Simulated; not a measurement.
Crystal: Fe.

```
Fe
1.0
     0.00000    1.94174    1.96511
     1.49844    0.00000    1.96511
     1.49844    1.94174    0.00000
Fe
1
Direct
  0.00000 0.00000 0.00000
```

```yaml
Program: an electronic-structure code
Task: single point
Functional: PBEsol
Potentials_or_basis: all-electron LAPW, scalar-relativistic
Cutoff: 316 eV (chosen from the basis error)
Basis_error_allowed: 0.001 eV/atom
k_mesh: 13 × 13 × 13
Occupations: fermi-dirac, width 0.05 eV
Spin: collinear spin, ferromagnetic start
Starting_moments: "[3.0] μB"
```

On this cell: pressure -10.5 GPa; net moment 2.17 μB per cell; site moments Fe +2.22 μB; band gap on the k mesh none (metal or under the smearing width).

The same run follows on a disturbed copy (cell strained at random at fixed volume):

```
CELL_PARAMETERS angstrom
0.02266 1.95064 1.98371
1.54059 0.03774 1.96369
1.53438 1.92558 0.04203
ATOMIC_POSITIONS crystal
Fe 0.00146 0.98934 0.00323
```

Q: What does the disturbed cell give?

A: The energy (extrapolated to zero smearing) moves by +15.1 meV/atom; pressure -9.5 GPa; net moment 2.21 μB per cell; site moments Fe +2.25 μB; band gap on the k mesh none (metal or under the smearing width).

Stress tensor (GPa, compression positive):
```
-16.06  -0.90  -1.07
 -0.90  -5.12  -2.63
 -1.07  -2.63  -7.24
```

Of two timed runs behind this (PBEsol single point), the shorter took 21 s of wall time and the longer 69 s, on 2 threads of Arm Neoverse V2. Launch command: `dft run input.yaml --threads 2 --pin off --max-ram 6144MiB --backend cpu --events-out ev --progress --plain --runs-dir out`. The hosts were shared, so the times are rough. The program was a development build.
